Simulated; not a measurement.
# SrTaNO2: normal modes

This session takes SrTaNO2 and sets out to relax the cell and compute the harmonic modes.

Computed with an electronic-structure code (DFT PBEsol, scalar-relativistic, plane waves, PAW, unless a step's input says otherwise).

## 1. Starting point

The structure is tetragonal, space group I4/mcm (No. 140). Conventional cell: a = 5.676 Å, b = 5.676 Å, c = 8.253 Å, α = 90.00°, β = 90.00°, γ = 90.00°. Sr (site symmetry -42m) has 4 O at 2.64 Å and 4 N at 2.84 Å as nearest neighbours. Ta (site symmetry 4/m) has 4 O at 2.04 Å and 2 N at 2.06 Å as nearest neighbours. Around N (site symmetry 422) lie 2 Ta at 2.06 Å and 4 Sr at 2.84 Å. O (site symmetry m2m) is surrounded by 2 Ta at 2.04 Å and 2 Sr at 2.64 Å.

Coordinates:

```cif
data_structure
_symmetry_space_group_name_H-M 'P 1'
_symmetry_Int_Tables_number 1
_cell_length_a 5.7565
_cell_length_b 5.7565
_cell_length_c 5.7565
_cell_angle_alpha 120.918
_cell_angle_beta 120.918
_cell_angle_gamma 88.418
_cell_volume 132.96
loop_
_atom_site_label
_atom_site_type_symbol
_atom_site_fract_x
_atom_site_fract_y
_atom_site_fract_z
_atom_site_occupancy
Sr1 Sr 0.75000 0.25000 0.50000 1
Sr2 Sr 0.25000 0.75000 0.50000 1
Ta1 Ta 0.50000 0.50000 0.00000 1
Ta2 Ta 0.00000 0.00000 0.00000 1
N1 N 0.75000 0.75000 0.00000 1
N2 N 0.25000 0.25000 0.00000 1
O1 O 0.79457 0.29457 0.08915 1
O2 O 0.29457 0.20543 0.50000 1
O3 O 0.20543 0.70543 0.91085 1
O4 O 0.70543 0.79457 0.50000 1
```

Source of the structure: the Materials Project (structure only).

## 2. Probe: one point at the start

Contents of input.yaml:

```yaml
crystal:
  lattice:
    - [-2.838246, 2.838246, 4.1263]
    - [2.838246, -2.838246, 4.1263]
    - [2.838246, 2.838246, -4.1263]
  atoms:
    - { symbol: Sr, position: [0.75, 0.25, 0.5] }
    - { symbol: Sr, position: [0.25, 0.75, 0.5] }
    - { symbol: Ta, position: [0.5, 0.5, 0.0] }
    - { symbol: Ta, position: [0.0, 0.0, 0.0] }
    - { symbol: "N", position: [0.75, 0.75, 0.0] }
    - { symbol: "N", position: [0.25, 0.25, 0.0] }
    - { symbol: O, position: [0.7945725, 0.2945725, 0.089145] }
    - { symbol: O, position: [0.2945725, 0.2054275, 0.5] }
    - { symbol: O, position: [0.2054275, 0.7054275, 0.910855] }
    - { symbol: O, position: [0.7054275, 0.7945725, 0.5] }
basis:
  ecutwfc: 420
kpoints:
  mp_grid: { grid: [4, 4, 4] }
hamiltonian:
  xc: pbesol
scf:
  occupations: { method: gaussian, width: 0.1 }
output:
  forces: true
  stress: true
  eigenvalues: true
```

The run is started by

```sh
$ dft run input.yaml --threads 2 --pin off --max-ram 5120MiB --backend cpu --events-out ev --progress --plain --runs-dir out
```

The log of the run (excerpt; [...] marks lines left out):

```text
[...]
SCF converged after 8 iterations
Free energy (F): -29611.986741 eV
[...]
E sigma→0 (E₀):  -29611.986741 eV
Fermi energy:    11.856712 eV
[...]
--- Forces (eV/Å), atoms counted from 1 ---
  atom   1  Sr     0.00000000     0.00000000     0.00000000
  atom   2  Sr     0.00000000     0.00000000     0.00000000
  atom   3  Ta    -0.00000000    -0.00000000     0.00000000
  atom   4  Ta    -0.00000000     0.00000000    -0.00000000
  atom   5  N     -0.00000000     0.00000000     0.00000000
  atom   6  N      0.00000000     0.00000000     0.00000000
  atom   7  O      0.01254785     0.01254785     0.00000000
  atom   8  O     -0.01254785     0.01254785     0.00000000
[...]
--- Stress (GPa, compression-positive) ---
       -6.827340       0.000000      -0.000000
        0.000000      -6.827340       0.000000
       -0.000000       0.000000      -6.481483
  P = ⅓ Tr σ = -6.7121 GPa (-67.121 kbar)
--- Band table (eV; the first three rows and the last of 13) ---
[...]
```

It took 3 s on 2 threads of Arm Neoverse V2, shared host; peak memory 0.43 GiB.

Read-out: pressure -6.7 GPa, largest force 0.02 eV/Å, gap on this mesh 0.72 eV. By this gap the next run takes a mesh of 8×8×8 and a smearing of 0.02 eV.

[end of part 1 of 3]
